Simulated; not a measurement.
Crystal: EuCd2Sb2.

```
CELL_PARAMETERS angstrom
4.74392 0.00000 0.00000
-2.37196 4.10836 0.00000
0.00000 0.00000 7.70452
ATOMIC_POSITIONS crystal
Eu 0.00000 0.00000 0.00000
Sb 0.33333 0.66667 0.24559
Sb 0.66667 0.33333 0.75441
Cd 0.33333 0.66667 0.63470
Cd 0.66667 0.33333 0.36530
```

The cell is a database's computed one.

Base run:

```yaml
Program: an electronic-structure code
Functional: PBEsol
Potentials_or_basis: built-in PAW
Cutoff: "420 eV (not typed: the program's choice for these potentials)"
k_mesh: 6 × 6 × 3
Occupations: fermi-dirac, width 0.05 eV
Spin: collinear spin, ferromagnetic start
Starting_moments: "[5.2, 0.0, 0.0, 0.0, 0.0] μB"
Fixed_moment: 5.2 μB
```

Its results: pressure -1.6 GPa; site moments Eu +6.47; Sb -0.17; Cd -0.11 μB; largest force 0.225 eV/Å.

Problem. After a change of settings the same cell gave: pressure -0.9 GPa; site moments Eu +7.05; Sb +0.21; Cd +0.11 μB; largest force 0.028 eV/Å. Which change was it?
A. fixed moment from 5.2 μB to 8.8 μB; moments at the start from [5.2, 0.0, 0.0, 0.0, 0.0] to [8.8, 0.0, 0.0, 0.0, 0.0]
B. fixed moment from 5.2 μB to 10.5 μB; moments at the start from [5.2, 0.0, 0.0, 0.0, 0.0] to [10.5, 0.0, 0.0, 0.0, 0.0]
C. fixed moment from 5.2 μB to 7 μB; moments at the start from [5.2, 0.0, 0.0, 0.0, 0.0] to [7.0, 0.0, 0.0, 0.0, 0.0]
D. fixed moment from 5.2 μB to 14 μB; moments at the start from [5.2, 0.0, 0.0, 0.0, 0.0] to [14.0, 0.0, 0.0, 0.0, 0.0]

Solution. A.

Caveats: the total moment is fixed, so each spin has its own Fermi level; a cell with one magnetic atom can't hold antiferromagnetic order, which such compounds often take; the PAW data sets come from PBE, with cores solved anew for the run's functional, which leaves a small shift of forces and pressure; the thresholds are loose for stress.

Cost: 6 timed runs behind this (PBEsol single point; inputs of 5 atoms) took 16 to 35 s of wall time each (median 21 s), on one thread of Intel Xeon at 2.3 GHz. Launch command: `dft run input.yaml --threads 1 --pin off --max-ram 3584MiB --backend cpu --events-out ev --progress --plain --runs-dir out`. The hosts were shared with other jobs. The program was a development build.
